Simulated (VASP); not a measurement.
# CuRhO2 in VASP: a PBE single point

What does VASP give for CuRhO2, database structure, the cell held fixed? Runs: PBE. The results are then set beside those of the unnamed code for the same cell.

Program: VASP 6.6.1. PAW datasets, plane waves. No spin polarisation and no zero-point or thermal motion.

The cell comes from an earlier relaxation with r2SCAN in another program, then strained, with the atoms relaxed again.

It is trigonal, R-3m (No. 166); a = 3.085 Å, c = 17.023 Å in the conventional setting, 11.70 Å³ an atom. Cu has 2 O at 1.83 Å; Rh has 6 O at 2.05 Å; O has 1 Cu at 1.83 Å and 3 Rh at 2.05 Å.

As a file:

```
CELL_PARAMETERS angstrom
1.54275 0.89071 5.67430
-1.54275 0.89071 5.67430
0.00000 -1.78141 5.67430
ATOMIC_POSITIONS crystal
Cu 0.00000 0.00000 0.00000
Rh 0.50000 0.50000 0.50000
O 0.89276 0.89276 0.89276
O 0.10724 0.10724 0.10724
```

```
level  gap (eV)  pressure (GPa)  largest force (eV/Å)  unnamed: gap (eV)  unnamed: pressure (GPa)  unnamed: force (eV/Å)
  PBE      0.69            5.52                 0.164              0.69                    5.04                 0.086
```

**Reading.** Forces up to 0.16 eV/Å (PBE) show atoms off their equilibrium places at that level. The two programs agree on the gap within 0.01 eV. Each program uses its own PAW datasets and cutoff. VASP's cell holds 38 valence electrons and the unnamed code's 48.

Q: Write an input and a launch command for the first run that leads to these results.

The input that was used; it is not the only one that fits:

File INCAR:

```
ENCUT = 520.000000
SIGMA = 0.020000
EDIFF = 1.00e-07
GGA = PE
PREC = Accurate
IBRION = -1
ISIF = 2
ISMEAR = -1
NBANDS = 27
NELM = 120
NSW = 0
LASPH = .TRUE.
LCHARG = .TRUE.
LELF = .TRUE.
LWAVE = .FALSE.
LREAL = .FALSE.
```

File KPOINTS:

```
KPOINTS created by Atomic Simulation Environment
0
Gamma
10 10 10
0 0 0
```

File KPOINTS_OPT:

```
special points
11
Reciprocal
0.0000000000 0.0000000000 0.0000000000 1
0.5000000000 0.5000000000 0.5000000000 1
0.8169065081 0.1830934919 0.5000000000 1
0.5000000000 -0.1830934919 0.1830934919 1
0.5000000000 0.0000000000 0.0000000000 1
0.3415467460 -0.3415467460 0.0000000000 1
0.6584532540 0.0000000000 0.3415467460 1
0.5000000000 0.0000000000 0.5000000000 1
0.1000000000 0.4000000000 0.4000000000 1
-0.0052080000 0.3593750000 -0.3645830000 1
0.0963540000 0.4218750000 0.4218750000 1
```

File POSCAR:

```
Cu Rh O
 1.0000000000000000
     1.5427499017368966    0.8907070710600660    5.6743020732537337
    -1.5427499017368966    0.8907070710600660    5.6743020732537337
     0.0000000000000000   -1.7814141421201319    5.6743020732537337
 Cu  Rh  O
   1   1   2
Cartesian
  0.0000000000000000  0.0000000000000000  0.0000000000000000
  0.0000000000000000  0.0000000000000000  8.5114531098806001
  0.0000000000000001  0.0000000000000000 15.1973889541115064
  0.0000000000000000  0.0000000000000000  1.8255172656496981
```

The run uses the recommended PBE PAW datasets (38 valence electrons a neutral cell).

Started as:

```
$ mpirun -np 1 vasp_std
```

Cost: the PBE single point behind this (4 atoms in its input) took 7.6 min of wall time on one MPI rank of Intel Xeon Platinum 8488C. The host was shared with other jobs.
